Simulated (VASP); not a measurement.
# MnAu (Pm-3m) in VASP: a series of runs, part 2 of 2

VASP 6.6.1. The steps go on from the part before.

## (4) Single point, LDA, collinear spin, ferromagnetic start

The input, INCAR:

```
PREC = Normal
ENCUT = 450
EDIFF = 1E-6
ISMEAR = -1
SIGMA = 0.15
LREAL = F
LASPH = T
NELM = 100
ALGO = Normal
ISIF = 2
LWAVE = F
LCHARG = F
ISPIN = 2
MAGMOM = 0 4
LORBIT = 11
LMAXMIX = 4
NBANDS = 23
ADDGRID = F
```

The input, KPOINTS:

```
regular mesh
0
Gamma
  11 11 11
```

The input, POSCAR:

```
MnAu
1.0
    3.2077580700      0.0000000000      0.0000000000
    0.0000000000      3.2077580700      0.0000000000
    0.0000000000      0.0000000000      3.2077580700
Au Mn
1 1
Direct
    0.0000000000      0.0000000000      0.0000000000
    0.5000000000      0.5000000000      0.5000000000
```

Potentials or basis: VASP PAW LDA potentials, release 64 (Au, Mn_pv).

Command:

```console
$ cat potpaw_LDA.64/Au/POTCAR potpaw_LDA.64/Mn_pv/POTCAR > POTCAR
$ mpirun -np 1 vasp_std > vasp.out
```

OUTCAR:

```text
PREC = Normal
   ENCUT = 450
   EDIFF = 1E-6
   ISMEAR = -1
   LREAL = F
   LASPH = T
   NELM = 100
   ISIF = 2
   ISPIN = 2
   LORBIT = 11

 Found     56 irreducible k-points:

 Following reciprocal coordinates:
            Coordinates               Weight
  0.000000  0.000000  0.000000      1.000000
  0.090909  0.000000  0.000000      6.000000
  0.181818  0.000000  0.000000      6.000000
  0.272727  0.000000  0.000000      6.000000
  0.363636  0.000000  0.000000      6.000000
  0.454545  0.000000  0.000000      6.000000
   k-points           NKPTS =     56   k-points in BZ     NKDIM =     56   number of bands    NBANDS=     23
   number of dos      NEDOS =    301   number of ions     NIONS =      2
   total plane-waves  NPLWV =   5832
   dimension x,y,z NGX =    18 NGY =   18 NGZ =   18
   dimension x,y,z NGXF=    36 NGYF=   36 NGZF=   36
   ions per type =               1   1
   NGX,Y,Z   is equivalent  to a cutoff of   9.33,  9.33,  9.33 a.u.
   NGXF,Y,Z  is equivalent  to a cutoff of  18.66, 18.66, 18.66 a.u.
 SYSTEM =  unknown system
   PREC   = normal    normal or accurate (medium, high low for compatibility)
   ISTART =      0    job   : 0-new  1-cont  2-samecut
   ICHARG =      2    charge: 1-file 2-atom 10-const
   ISPIN  =      2    spin polarized calculation?
   LNONCOLLINEAR =      F non collinear calculations
   LSORBIT =      F    spin-orbit coupling
   LASPH  =      T    aspherical Exc in radial PAW
   ENCUT  =  450.0 eV  33.07 Ry    5.75 a.u.   5.55  5.55  5.55*2*pi/ulx,y,z
[... 374 lines left out ...]
 [... further k-points ...]
[... 5 lines left out ...]
  --------------------------------------------------------------------------------------
  -------------------------------------------------------------------------------------
  Total       -2.4661869     -2.4661869     -2.4661869      0.0000000      0.0000000     -0.0000000
  in kB     -119.7103629   -119.7103629   -119.7103629      0.0000000      0.0000000     -0.0000000
  external PRESSURE =    -119.7103629 kB  Pullay stress =       0.0000000 kB

 VOLUME and BASIS-vectors are now :
 -----------------------------------------------------------------------------
  energy-cutoff  :      450.00
  volume of cell :       33.01
      direct lattice vectors                 reciprocal lattice vectors
     3.207758070  0.000000000  0.000000000     0.311744208  0.000000000  0.000000000
     0.000000000  3.207758070  0.000000000     0.000000000  0.311744208  0.000000000
     0.000000000  0.000000000  3.207758070     0.000000000  0.000000000  0.311744208

 POSITION                                       TOTAL-FORCE (eV/Angst)
 -----------------------------------------------------------------------------------
      0.00000      0.00000      0.00000         0.000000      0.000000      0.000000
      1.60388      1.60388      1.60388         0.000000      0.000000      0.000000
 -----------------------------------------------------------------------------------
    total drift:                                0.000000     -0.000000      0.000000

  FREE ENERGIE OF THE ION-ELECTRON SYSTEM (eV)
  ---------------------------------------------------
  free  energy   TOTEN  =       -13.8710132331 eV

  energy  without entropy=      -13.7559368765  energy(sigma->0) =      -13.81347505

 total charge

# of ion       s       p       d       tot
------------------------------------------
    1        0.663   0.402   8.648   9.713
    2        0.273   6.202   4.967  11.442
--------------------------------------------------
tot          0.936   6.604  13.615  21.155

 magnetization (x)

# of ion       s       p       d       tot
------------------------------------------
    1       -0.046  -0.018   0.142   0.077
    2        0.015   0.013   3.678   3.707
--------------------------------------------------
tot         -0.031  -0.005   3.820   3.784
```

These settings aren't checked as converged: the numbers below hold their error.

Results:

| Property | Result |
| --- | --- |
| Free energy | -13.8710 eV |
| Pressure | -12.0 GPa |
| Band gap on the k mesh | none (metal or under the smearing width) |
| Net moment | 3.96 μB per cell |
| Site moments | Au +0.08; Mn +3.71 μB |
| Valence electrons inside the program's atomic spheres | Au 9.71; Mn 11.44 |

## (5) Single point, LDA, collinear spin, ferromagnetic start

Changes to INCAR since step 4:

```diff
@@ -1,2 +1,2 @@
-PREC = Normal
+PREC = Accurate
 ENCUT = 450
@@ -5,3 +5,3 @@
 SIGMA = 0.15
-LREAL = F
+LREAL = Auto
 LASPH = T
```

KPOINTS is that of step 4.

POSCAR is that of step 4.

Command:

```console
$ cat potpaw_LDA.64/Au/POTCAR potpaw_LDA.64/Mn_pv/POTCAR > POTCAR
$ mpirun -np 1 vasp_std > vasp.out
```

The run converged, but some of its settings lie outside the range that counts as converged, so its numbers aren't taken as properties of the crystal.

Results:

* Free energy: -13.8718 eV
* Pressure: -12.0 GPa
* Band gap on the k mesh: none (metal or under the smearing width)
* Net moment: 3.96 μB per cell
* Site moments: Au +0.08; Mn +3.71 μB
* Valence electrons inside the program's atomic spheres: Au 9.71; Mn 11.44

## (6) Single point, LDA, collinear spin, ferromagnetic start

Changes to INCAR since step 5:

```diff
@@ -2,6 +2,6 @@
 ENCUT = 450
-EDIFF = 1E-6
+EDIFF = 0.01
 ISMEAR = -1
 SIGMA = 0.15
-LREAL = Auto
+LREAL = F
 LASPH = T
```

KPOINTS is that of step 5.

POSCAR is that of step 5.

Potentials or basis: VASP PAW LDA potentials, release 64 (Au, Mn_pv).

Command:

```console
$ cat potpaw_LDA.64/Au/POTCAR potpaw_LDA.64/Mn_pv/POTCAR > POTCAR
$ mpirun -np 1 vasp_std > vasp.out
```

OUTCAR:

```text
PREC = Accurate
   ENCUT = 450
   EDIFF = 0.01
   ISMEAR = -1
   LREAL = F
   LASPH = T
   NELM = 100
   ISIF = 2
   ISPIN = 2
   LORBIT = 11

 Found     56 irreducible k-points:

 Following reciprocal coordinates:
            Coordinates               Weight
  0.000000  0.000000  0.000000      1.000000
  0.090909  0.000000  0.000000      6.000000
  0.181818  0.000000  0.000000      6.000000
  0.272727  0.000000  0.000000      6.000000
  0.363636  0.000000  0.000000      6.000000
  0.454545  0.000000  0.000000      6.000000
   k-points           NKPTS =     56   k-points in BZ     NKDIM =     56   number of bands    NBANDS=     23
   number of dos      NEDOS =    301   number of ions     NIONS =      2
   total plane-waves  NPLWV =  13824
   dimension x,y,z NGX =    24 NGY =   24 NGZ =   24
   dimension x,y,z NGXF=    48 NGYF=   48 NGZF=   48
   ions per type =               1   1
   NGX,Y,Z   is equivalent  to a cutoff of  12.44, 12.44, 12.44 a.u.
   NGXF,Y,Z  is equivalent  to a cutoff of  24.88, 24.88, 24.88 a.u.
 SYSTEM =  unknown system
   PREC   = accura    normal or accurate (medium, high low for compatibility)
   ISTART =      0    job   : 0-new  1-cont  2-samecut
[... 226 lines left out ...]
  band No.  band energies     occupation
      1     -37.6037      1.00000
      2     -37.6037      1.00000
      3     -37.6037      1.00000
      4      -0.6333      1.00000
      5       2.2998      1.00000
      6       2.2998      1.00000
[... 145 lines left out ...]
     22      23.0020      0.00000
     23      24.9159      0.00000

 [... further k-points ...]
[... 5 lines left out ...]
  --------------------------------------------------------------------------------------
  -------------------------------------------------------------------------------------
  Total       -0.7547201     -0.7547201     -0.7547201      0.0000000      0.0000000     -0.0000000
  in kB      -36.6346178    -36.6346178    -36.6346178      0.0000000      0.0000000     -0.0000000
  external PRESSURE =     -36.6346178 kB  Pullay stress =       0.0000000 kB

 VOLUME and BASIS-vectors are now :
 -----------------------------------------------------------------------------
  energy-cutoff  :      450.00
  volume of cell :       33.01
      direct lattice vectors                 reciprocal lattice vectors
     3.207758070  0.000000000  0.000000000     0.311744208  0.000000000  0.000000000
     0.000000000  3.207758070  0.000000000     0.000000000  0.311744208  0.000000000
     0.000000000  0.000000000  3.207758070     0.000000000  0.000000000  0.311744208

 POSITION                                       TOTAL-FORCE (eV/Angst)
 -----------------------------------------------------------------------------------
      0.00000      0.00000      0.00000         0.000000      0.000000      0.000000
      1.60388      1.60388      1.60388         0.000000      0.000000      0.000000
 -----------------------------------------------------------------------------------
    total drift:                                0.000000      0.000000     -0.000000

  FREE ENERGIE OF THE ION-ELECTRON SYSTEM (eV)
  ---------------------------------------------------
  free  energy   TOTEN  =       -13.8718153599 eV

  energy  without entropy=      -13.7578342326  energy(sigma->0) =      -13.81482480

 total charge

# of ion       s       p       d       tot
------------------------------------------
    1        0.664   0.402   8.646   9.713
    2        0.273   6.202   4.965  11.440
--------------------------------------------------
tot          0.937   6.604  13.612  21.153

 magnetization (x)

# of ion       s       p       d       tot
------------------------------------------
    1       -0.047  -0.019   0.142   0.076
    2        0.016   0.014   3.687   3.717
--------------------------------------------------
tot         -0.031  -0.005   3.830   3.793
```

stdout:

```text
POSCAR found type information on POSCAR AuMn
 POSCAR found :  2 types and       2 ions
 scaLAPACK will be used
 LDA part: xc-table for (Slater(with rela. corr.)+CA(PZ))
 , standard interpolation
 POSCAR, INCAR and KPOINTS ok, starting setup
 FFT: planning ... GRIDC
 FFT: planning ... GRID_SOFT
 FFT: planning ... GRID
 WAVECAR not read
 entering main loop
```

Hardware: 1 thread of Intel Xeon Platinum 8259CL at 2.50GHz (Skylake/Cascade Lake), shared host.

The run converged, but some of its settings lie outside the range that counts as converged, so its numbers aren't taken as properties of the crystal.

Results:

```yaml
Free_energy: -13.8718 eV
Pressure: -3.7 GPa
Band_gap_on_the_k_mesh: none (metal or under the smearing width)
Net_moment: 3.98 μB per cell
Site_moments: Au +0.08; Mn +3.72 μB
Valence_electrons_inside_the_program's_atomic_spheres: Au 9.71; Mn 11.44
```
